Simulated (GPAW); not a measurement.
TiSi in GPAW: the effect of functional

The system is TiSi.

```
Ti Si
1.0
     3.79895    0.00000    0.00000
     0.00000    1.80670    2.13948
     0.00000   -1.80670    2.13948
Ti Si
1 1
Direct
  0.00000 0.04484 0.04484
  0.50000 0.55666 0.55666
```

The cell comes from a database or a generator and needn't be the stable form of this composition.

Alike in all runs:

```yaml
Program: GPAW 26.7.0
Task: band structure
Cutoff: 600 eV
Basis: pw
k_mesh: 7 × 10 × 10
Occupations: fermi-dirac, width 0.05 eV
Spin: no spin polarisation
```

```tsv
functional	potentials or basis	pressure (GPa)	largest force (eV/Å)
LDA	the program's PAW data sets (release 1.2.1) made for this functional	-7.8	0.03
PBE	GPAW PAW data sets (gpaw-data 1.2.1)	-0.1	0.05
PBEsol	PAW data sets generated in the run's folder for this functional	-4.3	0.04
RPBE	the program's PAW data sets (release 1.2.1) made for this functional	?	?
```

What does the run with functional RPBE give?

Pressure 2.8 GPa; largest force 0.05 eV/Å.

Wall-clock times with 2 atoms in the input: LDA band structure, 51 s; PBE band structure, 52 s; RPBE band structure, 53 s; PBEsol band structure, 54 s. They ran on one thread of Arm Neoverse V1. This isn't a like-for-like benchmark. The hosts were shared with other jobs.
